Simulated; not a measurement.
# MnRh (Pm-3m): a series of runs

The runs below take MnRh through single point, with PBE.

All numbers are computed with an electronic-structure code; they aren't measurements. Logs are shortened: lines on timing, memory, paths and dates and some standing lists are left out, and cuts for length are marked.

## 1. Starting point

The structure is cubic, space group Pm-3m (No. 221). Conventional cell: a = 3.044 Å, b = 3.044 Å, c = 3.044 Å, α = 90.00°, β = 90.00°, γ = 90.00°. Rh (site symmetry m-3m) is surrounded by 8 Mn at 2.64 Å. Mn (site symmetry m-3m) is surrounded by 8 Rh at 2.64 Å.

## 2. Single point, PBE, collinear spin, random start

Contents of input.yaml:

```yaml
crystal:
  lattice:
    - [3.044, 0.0, 0.0]
    - [0.0, 3.044, 0.0]
    - [0.0, 0.0, 3.044]
  atoms:
    - { symbol: Rh, position: [0.5, 0.5, 0.5], spin: -0.05 }
    - { symbol: Mn, position: [0.0, 0.0, 0.0], spin: -1.83 }
hamiltonian:
  xc: pbe
  pseudopotentials: { kind: paw }
magnetization:
  spin_polarized: true
kpoints:
  mp_grid: { grid: [9, 9, 9] }
scf:
  occupations: { method: fermi_dirac, width: 0.05 }
output:
  forces: true
  stress: true
  eigenvalues: true
```

Potentials or basis: built-in PAW.

On the command line:

```console
$ dft run input.yaml --threads 2 --pin off --max-ram 5632MiB --backend cpu --events-out ev --progress --plain --runs-dir out
```

Output:

```text
Warning: RAYON_NUM_THREADS=2 ignored (pool sized by the plan → 2); use --threads N
Engine: dft, x86_64-unknown-linux-gnu
Pseudopotentials: kind: paw
Pseudopotential: Rh, paw, valence charge 17, recommended cutoff 420 eV (normal), Rh.paw
Pseudopotential: Mn, paw, valence charge 15, recommended cutoff 420 eV (normal), Mn.paw
Functional definition: PBE
  parameter kappa = 0.804
  parameter beta = 0.06672455060314922
  exchange = pbe_x(kappa = kappa, mu = beta*pi^2/3)
  correlation = pbe_c(beta = beta)
Crystal: 2 atoms, lattice volume = 28.206 Å³
Basis set: ecut = 420 eV, 515 PW (Γ), exchange–correlation on 48×48×48 points (8 copies of the dense FFT grid, shifted against one another)
Bands: 21, of which v1, the nominal top of the filled ones, is band 16 counted from 1 (15 counted from 0)
Symmetry: 48 space group operations
Space group: Pm-3m (ITA 221), of the structure as read, at distance tolerance 3.0e-5 Å
Magnetic group: BNS 221.92 (UNI 1594), of the structure as read, at distance tolerance 3.0e-5 Å
k-points: 35 of 729
Non-local potential: Rh, projectors of the file, l = 0: 3, l = 1: 2, l = 2: 2, l = 3: 1
Non-local potential: Mn, projectors of the file, l = 0: 3, l = 1: 2, l = 2: 3, l = 3: 1
PAW form: soft (Blöchl's): semilocal exchange-correlation on the pseudo side does not see the compensation charge
PAW one-centre angular grid: Rh, 590 points (default); XC on 64 Gauss nodes
PAW one-centre angular grid: Mn, 590 points (default); XC on 64 Gauss nodes
Initial density: superposition of atomic densities (chi_scale 0.1, normalization cell)
Starting moments: Σ|m| = 1.88 μB on 2 of 2 sites
Initial wavefunctions: pseudopotential atomic-orbital guess
Functional: x = pbe(κ = 0.804, μ = 0.2195149727645171), c = pbe(β = 0.06672455060314922)
SCF iter   1: F=—  HF=-10303.078198 eV  |F-HF|=—  |Δ(HF+E_count)|=         —  Δρ=1.47e-1 (↑1.47e-1 ↓1.08e-1)  dr2=2.64e0  dr2_m=3.75e0  M=-3.926 μB ∫|m|=3.938 μB  β_m=0.30  ethr=3.10e-3  ⟨swp⟩=4.4  Hψ=5527  notcnv=0
Mixer restart at iter 1: flushing history
preconditioner: auto → none  [metal: Δε(μ)=0.032 eV  Ē_g=6.391 eV  σ=0.050 eV  W_gap=0.16  n_scr=6 (ndim 8)  ℏωp=28.0 eV  f_vac=0.000  D(μ)=1.35/eV (n_scr^D=18)  sad-step TF]
SCF iter   2: F=—  HF=-10302.271275 eV  |F-HF|=—  |Δ(HF+E_count)|=         —  Δρ=1.03e-1 (↑1.03e-1 ↓9.02e-2)  dr2=1.01e0  dr2_m=2.22e0  M=-3.975 μB ∫|m|=3.999 μB  β_m=0.30  ethr=3.10e-3  ⟨swp⟩=2.5  Hψ=2674  notcnv=0  defer=15
Mixer restart at iter 2: flushing history
SCF iter   3: F=—  HF=-10302.030762 eV  |F-HF|=—  |Δ(HF+E_count)|=   2.41e-1  Δρ=7.25e-2 (↑7.25e-2 ↓6.64e-2)  dr2=5.20e-2  dr2_m=1.23e0  M=-4.018 μB ∫|m|=4.049 μB  β_m=0.51  ethr=3.10e-3  ⟨swp⟩=2.0  Hψ=2340  notcnv=0  defer=15
SCF iter   4: F=—  HF=-10302.161675 eV  |F-HF|=—  |Δ(HF+E_count)|=   1.31e-1  Δρ=5.43e-2 (↑2.80e-2 ↓5.43e-2)  dr2=1.41e0  dr2_m=2.22e-1  M=-4.050 μB ∫|m|=4.103 μB  β_m=0.45  ethr=1.63e-4  ⟨swp⟩=2.9  Hψ=3548  notcnv=0  defer=33
SCF iter   5: F=—  HF=-10302.076105 eV  |F-HF|=—  |Δ(HF+E_count)|=   8.56e-2  Δρ=1.82e-2 (↑6.40e-3 ↓1.82e-2)  dr2=1.38e-1  dr2_m=9.69e-3  M=-4.058 μB ∫|m|=4.117 μB  β_m=0.37  ethr=1.63e-4  ⟨swp⟩=3.5  Hψ=3587  notcnv=0  defer=33
SCF iter   6: F=—  HF=-10302.044293 eV  |F-HF|=—  |Δ(HF+E_count)|=   3.18e-2  Δρ=2.18e-3 (↑1.49e-3 ↓2.18e-3)  dr2=1.08e-3  dr2_m=5.39e-4  M=-4.082 μB ∫|m|=4.144 μB  β_m=0.69  ethr=1.63e-4  ⟨swp⟩=2.6  Hψ=3333  notcnv=0  defer=36
SCF iter   7: F=—  HF=-10302.046071 eV  |F-HF|=—  |Δ(HF+E_count)|=   1.78e-3  Δρ=9.21e-4 (↑7.02e-4 ↓9.21e-4)  dr2=5.09e-5  dr2_m=1.54e-4  M=-4.084 μB ∫|m|=4.152 μB  β_m=0.71  ethr=3.36e-6  ⟨swp⟩=2.2  Hψ=2181  notcnv=0  defer=36
SCF iter   8: F=—  HF=-10302.046037 eV  |F-HF|=—  |Δ(HF+E_count)|=   3.45e-5  Δρ=2.02e-4 (↑2.02e-4 ↓1.62e-4)  dr2=3.21e-6  dr2_m=7.88e-6  M=-4.084 μB ∫|m|=4.153 μB  β_m=0.86  ethr=1.59e-7  ⟨swp⟩=2.5  Hψ=2388  notcnv=0  defer=36
SCF iter   9: F=—  HF=-10302.046042 eV  |F-HF|=—  |Δ(HF+E_count)|=   4.87e-6  Δρ=3.89e-5 (↑3.89e-5 ↓3.26e-5)  dr2=3.35e-7  dr2_m=2.42e-7  M=-4.084 μB ∫|m|=4.153 μB  β_m=0.90  ethr=1.00e-8  ⟨swp⟩=2.0  Hψ=2009  notcnv=0  defer=36
SCF iter  10: F=—  HF=-10302.046042 eV  |F-HF|=—  |Δ(HF+E_count)|=   8.21e-8  Δρ=9.65e-6 (↑2.40e-6 ↓9.65e-6)  dr2=2.26e-8  dr2_m=5.74e-9  M=-4.084 μB ∫|m|=4.153 μB  β_m=0.94  ethr=1.05e-9  ⟨swp⟩=2.3  Hψ=2315  notcnv=0  defer=36
SCF iter  11: F=-10302.046042 eV  HF=-10302.046042 eV  |F-HF|=3.66e-10  |Δ(HF+E_count)|=   3.92e-9  Δρ=8.71e-7 (↑4.11e-7 ↓8.71e-7)  dr2=4.28e-10  dr2_m=3.27e-11  M=-4.084 μB ∫|m|=4.153 μB  ethr=7.05e-11  ⟨swp⟩=3.9  Hψ=5023  notcnv=0
SCF 1 converged in 11 iterations: F = -10302.046042 eV  dr2 = 4.28e-10
SCF converged after 11 iterations
Magnetization: -4.0842 μB (13.9579 up, 18.0421 down)
Absolute magnetization: 4.1517 μB (∫|ρ↑−ρ↓|, with the PAW one-centre terms)
Spin contamination: 0.1199 ħ² per cell (⟨S²⟩ above its minimum at these occupations)
Per-site moments (μB) at R_I (Å): [(-0.5168296318076826, 1.0874247982619303), (-3.475044851540183, 1.0874247982619303)]
Free energy (F): -10302.046042 eV
Harris-Foulkes:  -10302.046042 eV  (|F-HF|=3.66e-10)
Internal energy: -10302.030246 eV  (E = F + TS)
E sigma→0 (E₀):  -10302.038144 eV
Entropy (-TS):   -0.015796 eV (-7.898 meV/atom)
Fermi energy:    18.335341 eV
--- Per-component energies (eV) ---
  E_band       = -333.109665
  E_kinetic    = 874.145399
  E_local      = -3460.362638  (includes V_loc(G=0)·N_el)
  E_nonlocal   = 600.958730
  E_hartree    = 1323.728283
  E_xc         = -334.471728
  E_vxc        = -422.539930  (∫ρ·V_xc dr)
  E_paw        = -4889.258986  (= ΣΔE_a)
  E_vpaw       = -572.769434  (= ΣTr[D̂ρ^β])
  E_aug_tail   = 0.000860  (compensation charges beyond the density's cutoff)
  E_ewald      = -4416.770166
  E_smearing   = -0.015796  (= −TS)
  E_closure    = -0.000000  (closes the sum)
  Σ components = -10302.046042   (vs F -10302.046042, Δ=0.00e0)
--- Forces (eV/Å), atoms counted from 1 ---
  atom   1  Rh     0.00000000     0.00000000     0.00000000
  atom   2  Mn    -0.00000000    -0.00000000    -0.00000000
  max |Σ_I F_I| component: 1.13e-28 eV/Å
--- Stress (GPa, compression-positive) ---
       -1.976094       0.000000       0.000000
       -0.000000      -1.976094       0.000000
        0.000000       0.000000      -1.976094
  P = ⅓ Tr σ = -1.9761 GPa (-19.761 kbar)
--- Band table (eV; the first three rows and the last of 70) ---
  k-point 0 ↑: bands = ["-59.6964", "-58.7314", "-27.7020", "-27.7020", "-27.7020", "-27.3501", "-27.3501", "-27.3501", "10.9139", "14.1641", "14.1641", "16.8961", "16.8961", "16.8961", "20.0077", "20.0077", "20.9077", "20.9077", "20.9077", "27.4204", "27.4204"]
  k-point 1 ↑: bands = ["-59.6950", "-58.7316", "-27.7012", "-27.6908", "-27.6908", "-27.3705", "-27.3601", "-27.3601", "11.1526", "14.2653", "14.3034", "16.8398", "16.8398", "16.9603", "19.8524", "20.0596", "20.6239", "20.6239", "20.8202", "26.3825", "28.0180"]
  k-point 2 ↑: bands = ["-59.6914", "-58.7320", "-27.6961", "-27.6588", "-27.6588", "-27.4251", "-27.3891", "-27.3891", "11.8293", "14.5488", "14.6603", "16.6985", "16.6985", "17.1369", "19.4311", "20.0385", "20.0385", "20.1778", "20.5851", "24.3422", "29.5284"]
  k-point 34 ↓: bands = ["-62.5643", "-60.1111", "-31.3229", "-31.3218", "-31.3218", "-28.0689", "-28.0689", "-28.0675", "14.2401", "14.3888", "14.3888", "15.2766", "15.2766", "15.3131", "17.1358", "17.1358", "18.0176", "18.0176", "24.5389", "25.9515", "25.9515"]
```

Wall time 2.2 s (2 threads of Intel Xeon Platinum 8375C at 2.90GHz (Ice Lake), shared host); peak memory 0.38 GiB.

Results:

```
Free energy            : -10302.0460 eV
Pressure               : -2.0 GPa
Band gap on the k mesh : none (metal or under the smearing width)
Net moment             : -4.08 μB per cell
Absolute moment        : 4.15 μB per cell
Site moments           : Rh -0.52; Mn -3.48 μB
```

## 3. Single point, PBE, collinear spin, ferromagnetic start

input.yaml: that of step 2 with these lines changed.

```diff
@@ -6,4 +6,4 @@
   atoms:
-    - { symbol: Rh, position: [0.5, 0.5, 0.5], spin: -0.05 }
-    - { symbol: Mn, position: [0.0, 0.0, 0.0], spin: -1.83 }
+    - { symbol: Rh, position: [0.5, 0.5, 0.5], spin: 2.1 }
+    - { symbol: Mn, position: [0.0, 0.0, 0.0], spin: 5.5 }
 hamiltonian:
```

Potentials or basis: built-in PAW.

On the command line:

```console
$ dft run input.yaml --threads 2 --pin off --max-ram 5632MiB --backend cpu --events-out ev --progress --plain --runs-dir out
```

Output:

```text
Warning: where an SCF of this run starts from atoms to list the orders of its open shells, Mn (site 1, from 0) starts with 5.00 μB on its 3d shell, in the place of the 5.50 μB that the deck gives it: its open shells can hold no more by Hund's first rule. To start from spheres of the given moment, type scf.initial_density.shell_occupations: []
Warning: RAYON_NUM_THREADS=2 ignored (pool sized by the plan → 2); use --threads N
[... 9 set-up lines as earlier in the session ...]
Crystal: 2 atoms, lattice volume = 28.206 Å³
Basis set: ecut = 420 eV, 515 PW (Γ), exchange–correlation on 48×48×48 points (8 copies of the dense FFT grid, shifted against one another)
Bands: 24, of which v1, the nominal top of the filled ones, is band 16 counted from 1 (15 counted from 0)
[... 2 set-up lines as earlier in the session ...]
Magnetic group: BNS 221.92 (UNI 1594), of the structure as read, at distance tolerance 3.0e-5 Å
k-points: 35 of 729
[... 6 set-up lines as earlier in the session ...]
Starting moments: Σ|m| = 7.6 μB on 2 of 2 sites
[... 2 set-up lines as earlier in the session ...]
SCF iter   1: F=—  HF=-10303.097466 eV  |F-HF|=—  |Δ(HF+E_count)|=         —  Δρ=1.37e-1 (↑1.37e-1 ↓8.68e-2)  dr2=2.51e0  dr2_m=2.88e0  M=4.004 μB ∫|m|=4.020 μB  β_m=0.30  ethr=3.10e-3  ⟨swp⟩=4.9  Hψ=6459  notcnv=0
Mixer restart at iter 1: flushing history
preconditioner: auto → none  [metal: Δε(μ)=0.042 eV  Ē_g=9.919 eV  σ=0.050 eV  W_gap=0.20  n_scr=6 (ndim 8)  ℏωp=28.0 eV  f_vac=0.000  D(μ)=1.49/eV (n_scr^D=18)  sad-step TF]
[... 9 lines left out ...]
SCF iter  11: F=-10302.046042 eV  HF=-10302.046042 eV  |F-HF|=3.79e-9  |Δ(HF+E_count)|=   2.66e-9  Δρ=1.69e-6 (↑1.59e-6 ↓1.69e-6)  dr2=4.05e-9  dr2_m=1.65e-11  M=4.084 μB ∫|m|=4.153 μB  ethr=1.58e-10  ⟨swp⟩=6.8  Hψ=6429  notcnv=0
SCF 1 converged in 11 iterations: F = -10302.046042 eV  dr2 = 4.05e-9
SCF converged after 11 iterations
Magnetization: 4.0842 μB (18.0421 up, 13.9579 down)
Absolute magnetization: 4.1517 μB (∫|ρ↑−ρ↓|, with the PAW one-centre terms)
Spin contamination: 0.1199 ħ² per cell (⟨S²⟩ above its minimum at these occupations)
Per-site moments (μB) at R_I (Å): [(0.5168278376590882, 1.0874247982619303), (3.475046225933744, 1.0874247982619303)]
Free energy (F): -10302.046042 eV
Harris-Foulkes:  -10302.046042 eV  (|F-HF|=3.79e-9)
Internal energy: -10302.030246 eV  (E = F + TS)
E sigma→0 (E₀):  -10302.038144 eV
Entropy (-TS):   -0.015796 eV (-7.898 meV/atom)
Fermi energy:    18.335337 eV
--- Per-component energies (eV) ---
  E_band       = -333.109814
  E_kinetic    = 874.145693
  E_local      = -3460.363164  (includes V_loc(G=0)·N_el)
  E_nonlocal   = 600.958951
  E_hartree    = 1323.728446
  E_xc         = -334.471782
  E_vxc        = -422.539998  (∫ρ·V_xc dr)
  E_paw        = -4889.259086  (= ΣΔE_a)
  E_vpaw       = -572.769511  (= ΣTr[D̂ρ^β])
  E_aug_tail   = 0.000860  (compensation charges beyond the density's cutoff)
  E_ewald      = -4416.770166
  E_smearing   = -0.015796  (= −TS)
  E_closure    = -0.000000  (closes the sum)
  Σ components = -10302.046042   (vs F -10302.046042, Δ=0.00e0)
--- Forces (eV/Å), atoms counted from 1 ---
  atom   1  Rh     0.00000000     0.00000000     0.00000000
  atom   2  Mn    -0.00000000     0.00000000    -0.00000000
  max |Σ_I F_I| component: 1.29e-28 eV/Å
--- Stress (GPa, compression-positive) ---
       -1.975993       0.000000       0.000000
       -0.000000      -1.975993       0.000000
        0.000000       0.000000      -1.975993
  P = ⅓ Tr σ = -1.9760 GPa (-19.760 kbar)
--- Band table (eV; the first three rows and the last of 70) ---
  k-point 0 ↑: bands = ["-62.5758", "-60.1301", "-31.2917", "-31.2917", "-31.2917", "-27.9753", "-27.9753", "-27.9753", "10.5056", "13.1041", "13.1041", "15.7111", "15.7111", "15.7111", "17.2147", "17.2147", "18.6129", "18.6129", "18.6129", "26.8940", "26.8940", "26.8940", "34.0181", "34.0181"]
  k-point 1 ↑: bands = ["-62.5752", "-60.1295", "-31.2962", "-31.2905", "-31.2905", "-27.9891", "-27.9754", "-27.9754", "10.7433", "13.2129", "13.2434", "15.7104", "15.7104", "15.7873", "17.0791", "17.2681", "18.3377", "18.3377", "18.5194", "25.7302", "27.4307", "27.4307", "33.7991", "34.4289"]
  k-point 2 ↑: bands = ["-62.5737", "-60.1279", "-31.3076", "-31.2875", "-31.2875", "-28.0240", "-27.9756", "-27.9756", "11.4183", "13.5301", "13.6020", "15.7294", "15.7294", "16.0078", "16.6926", "17.4181", "17.7043", "17.7043", "18.2553", "23.4774", "28.8355", "28.8355", "33.2905", "34.4756"]
  k-point 34 ↓: bands = ["-59.6702", "-58.7255", "-27.6780", "-27.6427", "-27.6427", "-27.5413", "-27.5413", "-27.5056", "14.6071", "14.7133", "14.7133", "17.3869", "17.3869", "17.4346", "18.9032", "18.9032", "20.9669", "20.9669", "25.6883", "26.9726", "26.9726", "27.5575", "28.7923", "29.0200"]
```

It took 2.3 s on 2 threads of Intel Xeon Platinum 8375C at 2.90GHz (Ice Lake), shared host; peak memory 0.4 GiB.

Results:

- Free energy: -10302.0460 eV
- Pressure: -2.0 GPa
- Band gap on the k mesh: none (metal or under the smearing width)
- Net moment: 4.08 μB per cell
- Absolute moment: 4.15 μB per cell
- Site moments: Rh +0.52; Mn +3.48 μB

## 4. Single point, PBE, non-collinear spin, random start

Contents of input.yaml:

```yaml
crystal:
  lattice:
    - [3.044, 0.0, 0.0]
    - [0.0, 3.044, 0.0]
    - [0.0, 0.0, 3.044]
  atoms:
    - { symbol: Rh, position: [0.5, 0.5, 0.5], spin: 0.05, spin_axis: [0.013, -0.037, -0.031] }
    - { symbol: Mn, position: [0.0, 0.0, 0.0], spin: 1.83, spin_axis: [1.7, 0.673, -0.069] }
hamiltonian:
  xc: pbe
  pseudopotentials: { kind: paw }
magnetization:
  noncollinear: true
  spin_orbit: false
kpoints:
  mp_grid: { grid: [6, 6, 6] }
scf:
  occupations: { method: fermi_dirac, width: 0.05 }
output:
  forces: true
  stress: true
  eigenvalues: true
```

On the command line:

```console
$ dft run input.yaml --threads 2 --pin off --max-ram 5632MiB --backend cpu --events-out ev --progress --plain --runs-dir out
```

Run time: 6.3 s. Hardware: 2 threads of Intel Xeon Platinum 8375C at 2.90GHz (Ice Lake), shared host; peak memory 0.38 GiB.

Results (log left out):

```
Free energy            : -10302.0511 eV
Pressure               : -2.0 GPa
Band gap on the k mesh : none (metal or under the smearing width)
Net moment             : 4.15 μB per cell
Absolute moment        : 4.23 μB per cell
```

Levels at points of the mesh, in eV from the Fermi level:
```csv
k point,band 29,band 30,band 31,band 32,band 33,band 34,band 35,band 36
"(0.00, 0.00, 0.00)",-1.14,-1.14,0.24,0.24,0.24,1.66,1.66,2.60
"(0.00, 0.00, -0.50)",-1.92,-1.51,-1.04,-0.76,-0.22,0.03,0.87,0.87
"(0.00, -0.50, -0.50)",0.37,0.51,0.51,0.52,0.52,0.86,0.86,0.92
"(-0.50, -0.50, -0.50)",-0.79,-0.79,-0.35,-0.35,0.44,0.44,2.67,2.67
```

Moments on the atoms (μB; x, y, z):
```
Rh   0.56  0.22 -0.03
Mn   3.05  1.19 -0.14
```

Caveat: the starting moments weren't kept.

## 5. Overview

```csv
spin,k mesh,gap on the mesh (eV),pressure (GPa),moment (μB)
"collinear, random start",9 × 9 × 9,none,-2.0,4.08
"collinear, ferromagnetic start",9 × 9 × 9,none,-2.0,4.08
"non-collinear, random start",6 × 6 × 6,none,-2.0,4.15
```

Alike in all rows: task single point; level PBE; potentials or basis built-in PAW; cell as given; cutoff (eV) 420; smearing fermi-dirac 0.05 eV.

Every run on the cell as given and a fine mesh finds a metal.

Caveats: the starting moments weren't kept (some runs).

Total energies depend on the potentials used, so only differences within one code and one set of settings carry meaning.
